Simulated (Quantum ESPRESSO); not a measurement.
# HfB (P1) in Quantum ESPRESSO: reference runs

Reference runs on HfB: the cell as given.

All numbers are computed with Quantum ESPRESSO 7.5; they aren't measurements. Logs are shortened: lines on timing, memory, paths and dates and some standing lists are left out, and cuts for length are marked.

## Step 1: The structure

The typed cell holds 2 atoms: a = 3.267 Å, b = 3.267 Å, c = 3.267 Å, α = 60.00°, β = 60.00°, γ = 60.00°.

## Step 2: Single point, PBE

pw.in

```
&CONTROL
  calculation = 'scf'
  prefix = 'pwscf'
  outdir = './tmp'
  pseudo_dir = './pseudo'
  tprnfor = .true.
  tstress = .true.
  disk_io = 'nowf'
/
&SYSTEM
  ibrav = 0
  nat = 2
  ntyp = 2
  ecutwfc = 60
  ecutrho = 440
  nbnd = 13
  occupations = 'smearing'
  smearing = 'fd'
  degauss = 0.00367493
/
&ELECTRONS
  conv_thr = 4d-10
  electron_maxstep = 120
  mixing_beta = 0.5
/
ATOMIC_SPECIES
Hf   178.4900 Hf-sp.oncvpsp.upf
B     10.8100 b_pbe_v1.4.uspp.F.UPF
CELL_PARAMETERS angstrom
   0.0000000000    2.3100000000    2.3100000000
   2.3100000000    0.0000000000    2.3100000000
   2.3100000000    2.3100000000    0.0000000000
ATOMIC_POSITIONS crystal
Hf     0.4930353800    0.4416160100    0.5768039400
B      0.0069646200    0.0583839900    0.9231960600
K_POINTS automatic
10 10 10 0 0 0
```

Potentials or basis: SSSP 1.3 efficiency PBE.

Launch:

```bash
$ OMP_NUM_THREADS=1 pw.x -in pw.in > pw.out
```

pw.out:

```text
This program is part of the open-source Quantum ESPRESSO suite
     for quantum simulation of materials; please cite
[... 6 lines left out ...]
     --------------------
     sticks:   dense  smooth     PW     G-vecs:    dense   smooth      PW
     Sum        1159     637    199                25893    10417    1837

     Using Slab Decomposition

     bravais-lattice index     =            0
     lattice parameter (alat)  =       6.1734  a.u.
     unit-cell volume          =     166.3652 (a.u.)^3
     number of atoms/cell      =            2
     number of atomic types    =            2
     number of electrons       =        15.00
     number of Kohn-Sham states=           13
     kinetic-energy cutoff     =      60.0000  Ry
     charge density cutoff     =     440.0000  Ry
     scf convergence threshold =      4.0E-10
     mixing beta               =       0.5000
     number of iterations used =            8  plain     mixing
     Exchange-correlation=  SLA  PW   PBX  PBC
                           (   1   4   3   4   0   0   0)

     celldm(1)=   6.173420  celldm(2)=   0.000000  celldm(3)=   0.000000
     celldm(4)=   0.000000  celldm(5)=   0.000000  celldm(6)=   0.000000

     crystal axes: (cart. coord. in units of alat)
               a(1) = (   0.000000   0.707107   0.707107 )
               a(2) = (   0.707107   0.000000   0.707107 )
               a(3) = (   0.707107   0.707107   0.000000 )

     reciprocal axes: (cart. coord. in units 2 pi/alat)
               b(1) = ( -0.707107  0.707107  0.707107 )
               b(2) = (  0.707107 -0.707107  0.707107 )
               b(3) = (  0.707107  0.707107 -0.707107 )

     PseudoPot. # 1 for Hf read from file:
     Hf-sp.oncvpsp.upf
     Pseudo is Norm-conserving + core correction, Zval = 12.0
     Generated using ONCVPSP code by D. R. Hamann
     Using radial grid of 1656 points,  8 beta functions with:
                l(1) =   0
                l(2) =   0
                l(3) =   1
                l(4) =   1
                l(5) =   2
                l(6) =   2
                l(7) =   3
                l(8) =   3

     PseudoPot. # 2 for B  read from file:
     b_pbe_v1.4.uspp.F.UPF
     Pseudo is Ultrasoft + core correction, Zval =  3.0
     Generated by new atomic code, or converted to UPF format
     Using radial grid of  781 points,  4 beta functions with:
                l(1) =   0
                l(2) =   0
                l(3) =   1
                l(4) =   1
     Q(r) pseudized with  8 coefficients,  rinner =    1.100   1.100   1.100

     atomic species   valence    mass     pseudopotential
     Hf               12.00   178.49000     Hf( 1.00)
     B                 3.00    10.81000     B ( 1.00)

     No symmetry found

   Cartesian axes

     site n.     atom                  positions (alat units)
         1        Hf     tau(   1) = (   0.7201317   0.7564906   0.6608983  )
         2        B      tau(   2) = (   0.6940819   0.6577229   0.0462084  )

     number of k points=   504  Fermi-Dirac smearing, width (Ry)=  0.0037

     Number of k-points >= 100: set verbosity='high' to print them.

     Dense  grid:    25893 G-vectors     FFT dimensions: (  45,  45,  45)

     Smooth grid:    10417 G-vectors     FFT dimensions: (  32,  32,  32)

     Initial potential from superposition of free atoms

     starting charge      14.9979, renormalised to      15.0000
     Starting wfcs are   14 randomized atomic wfcs

     Self-consistent Calculation

     iteration #  1     ecut=    60.00 Ry     beta= 0.50
     Davidson diagonalization with overlap
     ethr =  1.00E-02,  avg # of iterations =  3.3

     total energy              =    -119.10642362 Ry
     estimated scf accuracy    <       0.25113549 Ry

     iteration #  2     ecut=    60.00 Ry     beta= 0.50
     Davidson diagonalization with overlap
     ethr =  1.67E-03,  avg # of iterations =  2.0

     total energy              =    -119.16817011 Ry
     estimated scf accuracy    <       0.00733933 Ry

     iteration #  3     ecut=    60.00 Ry     beta= 0.50
     Davidson diagonalization with overlap
     ethr =  4.89E-05,  avg # of iterations =  4.0

     total energy              =    -119.16936148 Ry
     estimated scf accuracy    <       0.00058321 Ry

     iteration #  4     ecut=    60.00 Ry     beta= 0.50
     Davidson diagonalization with overlap
     ethr =  3.89E-06,  avg # of iterations =  3.3

     total energy              =    -119.16944667 Ry
     estimated scf accuracy    <       0.00006841 Ry

     iteration #  5     ecut=    60.00 Ry     beta= 0.50
     Davidson diagonalization with overlap
     ethr =  4.56E-07,  avg # of iterations =  2.0

     total energy              =    -119.16946141 Ry
     estimated scf accuracy    <       0.00000700 Ry

     iteration #  6     ecut=    60.00 Ry     beta= 0.50
     Davidson diagonalization with overlap
     ethr =  4.67E-08,  avg # of iterations =  2.0

     total energy              =    -119.16946271 Ry
     estimated scf accuracy    <       0.00000008 Ry

     iteration #  7     ecut=    60.00 Ry     beta= 0.50
     Davidson diagonalization with overlap
     ethr =  5.16E-10,  avg # of iterations =  4.0

     total energy              =    -119.16946279 Ry
     estimated scf accuracy    <       0.00000005 Ry

     iteration #  8     ecut=    60.00 Ry     beta= 0.50
     Davidson diagonalization with overlap
     ethr =  3.31E-10,  avg # of iterations =  2.0

     total energy              =    -119.16946280 Ry
     estimated scf accuracy    <          4.0E-10 Ry

     iteration #  9     ecut=    60.00 Ry     beta= 0.50
     Davidson diagonalization with overlap
     ethr =  2.69E-12,  avg # of iterations =  2.3

     End of self-consistent calculation

     Number of k-points >= 100: set verbosity='high' to print the bands.

     the Fermi energy is    15.0079 ev

!    total energy              =    -119.16946280 Ry
     estimated scf accuracy    <          6.2E-11 Ry
     smearing contrib. (-TS)   =      -0.00063918 Ry
     internal energy E=F+TS    =    -119.16882361 Ry

     The total energy is F=E-TS. E is the sum of the following terms:
     one-electron contribution =     -12.36464237 Ry
     hartree contribution      =      13.68799767 Ry
     xc contribution           =     -31.78566225 Ry
     ewald contribution        =     -88.70651666 Ry

     convergence has been achieved in   9 iterations

     Forces acting on atoms (cartesian axes, Ry/au):

     atom    1 type  1   force =    -0.02610084   -0.16259424    0.14341384
     atom    2 type  2   force =     0.02610084    0.16259424   -0.14341384

     Total force =     0.308823     Total SCF correction =     0.000010

     Computing stress (Cartesian axis) and pressure

          total   stress  (Ry/bohr**3)                   (kbar)     P=      448.51
   0.00174836  -0.00030940   0.00028204          257.19      -45.51       41.49
  -0.00030940   0.00383893   0.00113327          -45.51      564.73      166.71
   0.00028204   0.00113327   0.00355934           41.49      166.71      523.60

=------------------------------------------------------------------------------=
   JOB DONE.
=------------------------------------------------------------------------------=
```

Run time: 84 s. Hardware: 1 thread of Intel Xeon Platinum 8488C (Sapphire Rapids), shared host; peak memory 0.21 GiB.

Results:

```yaml
Free_energy: -1621.3831 eV
Pressure: 44.9 GPa
Largest_force: 5.615 eV/Å
Band_gap_on_the_k_mesh: none (metal or under the smearing width)
```

Forces in eV/Å, atoms in the order of the input:
```
Hf  -0.671 -4.180  3.687
B    0.671  4.180 -3.687
```

Caveat: the pressure on the cell as given is tens of GPa; forces of over 1 eV/Å show positions far from the minimum, so gaps and moduli don't describe the material at rest.
